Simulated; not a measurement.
# What a change of settings does to a run on YP

The cell is COD entry 1537922, as deposited and not checked against the literature; nothing was relaxed. The listed cell was then made from it by scaling, straining or moving an atom.

First run: DFT, PBE, all-electron LAPW, scalar-relativistic.

Command: `dft run input.yaml --threads 1 --pin off --max-ram 2048MiB --backend cpu --events-out ev --progress --plain --runs-dir out` The run took about 6.9 s on 1 thread of a shared machine.

```yaml
crystal:
  lattice:
    - [0.0, 2.7736998902, 2.7736998902]
    - [2.7736998902, 0.0, 2.7736998902]
    - [2.7736998902, 2.7736998902, 0.0]
  atoms:
    - { symbol: "Y", position: [0.5, 0.5, 0.5] }
    - { symbol: P, position: [0.0, 0.0, 0.0] }
kpoints:
  mp_grid: { grid: [10, 10, 10] }
scf:
  occupations: { method: fermi_dirac, width: 0.05 }
hamiltonian:
  xc: pbe
  pseudopotentials: { kind: all_electron, lapw: { basis_error: 0.001 } }
output:
  forces: true
  stress: true
  eigenvalues: true
```

Result: converged; pressure 6.37 GPa; no gap on the k mesh; 7 SCF iterations.

The input is then changed:

```diff
@@ -8,7 +8,8 @@
     - { symbol: P, position: [0.0, 0.0, 0.0] }
 kpoints:
-  mp_grid: { grid: [10, 10, 10] }
+  mp_grid: { grid: [10, 10, 10], shift: [0.5, 0.5, 0.5] }
 scf:
-  occupations: { method: fermi_dirac, width: 0.05 }
+  occupations: { method: tetrahedron_uncorrected }
+  mixing: { preconditioner: kerker }
 hamiltonian:
   xc: pbe
```

Problem. Predict the outcome of the changed run.

Solution. It converged; energy at zero smearing +3.2 meV/atom from the first run; pressure 6.47 GPa; no gap on the k mesh; 9 SCF iterations.

The results part of its log:

```
SCF 1 converged in 9 iterations: F = -101431.570824 eV  dr2 = 7.58e-8
SCF converged after 9 iterations
Free energy (F): -101431.570824 eV
Harris-Foulkes:  -101431.570825 eV  (|F-HF|=5.87e-8)
Internal energy: -101431.570816 eV  (E = F + TS)
E sigma→0 (E₀):  -101431.570824 eV
Entropy (-TS):   -0.000008 eV (-0.004 meV/atom)
Fermi energy:    11.794050 eV
--- Per-component energies (eV) ---
  E_band       = -3940.476835
  E_kinetic    = 104349.895041
  E_xc         = -3619.369506
  E_electrostatic = -202162.096351  (all electrons and nuclei)
  E_smearing   = -0.000008  (= −TS)
  E_closure    = 0.000000  (closes the sum)
  E_atoms      = -101418.356163  (free atoms, spherical and without spin; not in F)
  Σ components = -101431.570824   (vs F -101431.570824, Δ=0.00e0)
  Basis errors (estimates in eV, not in F): energy 3.2e-4 per atom: plane waves 2.7e-4 (1.5e-4 summed), levels above the bands 0.0e0, relativity 4.6e-8, radial functions 4.6e-5, core shells 1.4e-7; eigenvalues (radial functions only) 1.8e-6; not estimated: angular momenta, meshes, grids; target (lapw.basis_error) 1.0e-3; muffin-tin radii P 1.237 Å, Y 1.537 Å
--- Forces (eV/Å), atoms counted from 1 ---
  atom   1  Y      0.00000000    -0.00000000     0.00000000
  atom   2  P     -0.00000000     0.00000000    -0.00000000
  max |Σ_I F_I| component: 2.24e-30 eV/Å
--- Stress (GPa, compression-positive) ---
        6.465399      -0.025542      -0.025542
       -0.025542       6.465399      -0.025542
       -0.025542      -0.025542       6.465399
  P = ⅓ Tr σ = 6.4654 GPa (64.654 kbar)
--- Band table (eV; the first three rows and the last of 110) ---
  k-point 0: bands = ["-268.3357", "-268.3355", "-268.3355", "-155.1098", "-132.9487", "-132.9486", "-132.9486", "-132.9388", "-132.9388", "-105.5768", "-105.5765", "-105.5765", "-29.9770", "-9.9304", "-9.9216", "-9.9216", "1.2516", "11.9797", "12.0733", "12.0733", "13.3696", "13.3696", "13.4447", "14.2916"]
  k-point 1: bands = ["-268.3357", "-268.3355", "-268.3355", "-155.1098", "-132.9487", "-132.9486", "-132.9486", "-132.9388", "-132.9388", "-105.5768", "-105.5765", "-105.5765", "-29.9740", "-9.9718", "-9.9320", "-9.9228", "1.4333", "11.0091", "11.3686", "11.5900", "13.4947", "13.7400", "13.8942", "14.7401"]
  k-point 2: bands = ["-268.3357", "-268.3355", "-268.3355", "-155.1098", "-132.9487", "-132.9486", "-132.9486", "-132.9388", "-132.9388", "-105.5768", "-105.5765", "-105.5765", "-29.9675", "-10.0639", "-9.9434", "-9.9298", "1.8486", "9.7206", "10.6060", "10.8044", "14.0027", "14.0282", "14.4953", "16.0621"]
  k-point 109: bands = ["-268.3357", "-268.3355", "-268.3355", "-155.1098", "-132.9487", "-132.9486", "-132.9486", "-132.9388", "-132.9388", "-105.5768", "-105.5765", "-105.5765", "-29.9521", "-10.2533", "-9.9748", "-9.9574", "3.0184", "7.5322", "9.6499", "9.7168", "15.4651", "16.1061", "16.2611", "17.1020"]
```
